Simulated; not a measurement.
A plane-wave DFT run (scalar-relativistic PAW potentials unless the input names others): input and command.

```yaml
crystal:
  lattice:
    - [4.9590472459, 0.0, 0.0]
    - [0.0, 4.9590472459, 0.0]
    - [0.0, 0.0, 4.9590472459]
  atoms:
    - { symbol: Xx, position: [0.0, 0.0, 0.0] }
    - { symbol: Ge, position: [0.5, 0.5, 0.5] }
    - { symbol: Mo, position: [0.25, 0.0, 0.5] }
    - { symbol: Mo, position: [0.75, 0.0, 0.5] }
    - { symbol: Mo, position: [0.0, 0.5, 0.25] }
    - { symbol: Mo, position: [0.0, 0.5, 0.75] }
    - { symbol: Mo, position: [0.5, 0.75, 0.0] }
    - { symbol: Mo, position: [0.5, 0.25, 0.0] }
basis:
  ecutwfc: 420
kpoints:
  mp_grid: { grid: [8, 8, 8] }
hamiltonian:
  xc: pbe
scf:
  occupations: { method: gaussian, width: 0.1 }
  max_iter: 80
output:
  forces: true
  eigenvalues: true
  stress: true
```

```bash
dft run input.yaml --threads 1 --pin off --max-ram 2560MiB --backend cpu --events-out ev --progress --plain --runs-dir out
```

Q: What will the program do with this input?

A: The program refuses it, because of an unknown element (crystal.atoms[0].symbol: "Ge" → "Xx"). With the sound run's settings it is accepted.

Abridged log:
```
Error: YAML parse error: error: line 7 column 17: `Xx` is not an element symbol (H … Og, case-exact)
 --> <input>:7:17
  |
5 |     - [0.0, 0.0, 4.9590472459]
6 |   atoms:
7 |     - { symbol: Xx, position: [0.0, 0.0, 0.0] }
  |                 ^ `Xx` is not an element symbol (H … Og, case-exact)
8 |     - { symbol: Ge, position: [0.5, 0.5, 0.5] }
9 |     - { symbol: Mo, position: [0.25, 0.0, 0.5] }
  |
```